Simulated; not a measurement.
Crystal: Bi2Pd (Urvantsevite).

```
Bi Pd
1.0
    -1.68100    1.68100    6.49150
     1.68100   -1.68100    6.49150
     1.68100    1.68100   -6.49150
Bi Pd
2 1
Cartesian
  0.0000 0.0000 8.2702
  0.0000 0.0000 4.7128
  0.0000 0.0000 0.0000
```

Base run:

| Item | Value |
| --- | --- |
| Program | unnamed code |
| Functional | r2SCAN |
| Potentials or basis | built-in PAW |
| Cutoff | 500 eV (not typed: the program's choice for these potentials) |
| k mesh | 11 × 11 × 11 |
| Occupations | fermi-dirac, width 0.05 eV |
| Spin | spin-orbit coupling, no magnetisation |

Its results: band gap on the k mesh none (metal or under the smearing width); pressure 2.1 GPa; largest force 0.227 eV/Å.

Task: The run is repeated on the same cell with these changes: spin from spin-orbit coupling, no magnetisation to no spin polarisation; potential files from those of the base run to others of the same set. What comes out?

Result: Band gap on the k mesh none (metal or under the smearing width); pressure 1.3 GPa; largest force 0.132 eV/Å.

Caveats: the PAW data sets come from PBE, with cores solved anew for the run's functional, which leaves a small shift of forces and pressure; spin-orbit coupling is left out, which moves the levels of the heavy elements (some runs).

Wall time of the runs with 3 atoms in the input: r2SCAN band structure, 11 s; r2SCAN band structure with spin-orbit coupling, 76 s. They ran on 2 threads of AMD EPYC 9R45 (Zen 5). The times give a sense of scale, and aren't a controlled comparison. The hosts were shared, and the program was a development build.
